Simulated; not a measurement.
## Cu3N: the effect of functional

The system is Cu3N.

```
Cu N
1.0
     3.80700    0.00000    0.00000
     0.00000    3.80700    0.00000
     0.00000    0.00000    3.80700
Cu N
3 1
Direct
  0.00000 0.00000 0.50000
  0.00000 0.50000 0.00000
  0.50000 0.00000 0.00000
  0.00000 0.00000 0.00000
```

Alike in all runs:

* Program: an electronic-structure code
* Task: band structure
* Potentials or basis: all-electron LAPW, scalar-relativistic
* Basis error allowed: 0.002 eV/atom
* k mesh: 7 × 7 × 7
* Occupations: fermi-dirac, width 0.05 eV
* Spin: no spin polarisation

One run gave: pressure -4.2 GPa. Which functional did it use?
A. PBEsol
B. LDA
C. PBE

A.

```csv
functional,cutoff,pressure (GPa)
PBE,411 eV (chosen from the basis error),1.8
LDA,411 eV (chosen from the basis error),-8.7
PBEsol,410 eV (chosen from the basis error),-4.2
```

Time and hardware: 3 timed runs behind this (inputs of 4 atoms) needed 16 to 17 s of wall time each, on 2 threads of Arm Neoverse V2. The hosts were shared with other jobs. The program was a development build.
